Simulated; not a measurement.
NiSe (Sederholmite):

```
CELL_PARAMETERS angstrom
3.66130 0.00000 0.00000
-1.83065 3.17078 0.00000
0.00000 0.00000 5.35620
ATOMIC_POSITIONS crystal
Se 0.66667 0.33333 0.75000
Se 0.33333 0.66667 0.25000
Ni 0.00000 0.00000 0.50000
Ni 0.00000 0.00000 0.00000
```

Base run:

* Program: an electronic-structure code
* Functional: PBEsol
* Potentials or basis: built-in PAW
* Cutoff: 420 eV (not typed: the program's choice for these potentials)
* k mesh: 8 × 8 × 5
* Occupations: fermi-dirac, width 0.05 eV
* Spin: collinear spin, ferromagnetic start
* Starting moments: [0.0, 0.0, 1.0, 1.0] μB

Its results: band gap on the k mesh none (metal or under the smearing width); pressure -6.3 GPa; net moment 0.00 μB per cell.

Question: The run is repeated on the same cell with these changes: functional from PBEsol to LDA; hubbard terms from none to Ni d U = 5.3 eV; hubbard projectors from none to ortho-atomic (the default). What comes out?

Answer: Band gap on the k mesh none (metal or under the smearing width); pressure -2.9 GPa; net moment 0.00 μB per cell; site moments Se +0.00; Ni -1.02, +1.02 μB.

Several settings changed at once, so the effect can't be laid on one alone.

Caveats: the PAW data sets come from PBE, with cores solved anew for the run's functional, which leaves a small shift of forces and pressure; the starting moments weren't kept; the magnetic or orbital state may not be the lowest (some runs).

Wall times with 4 atoms in the input: PBEsol band structure, 16 s on 2 threads of Arm Neoverse V1; LDA+U band structure, 2.7 min on 2 threads of Arm Neoverse V2. Launch command: `dft run input.yaml --threads 2 --pin off --max-ram 5120MiB --backend cpu --events-out ev --progress --plain --runs-dir out`. The times give a sense of scale, and aren't a controlled comparison. The hosts were shared with other jobs. The program was a development build.
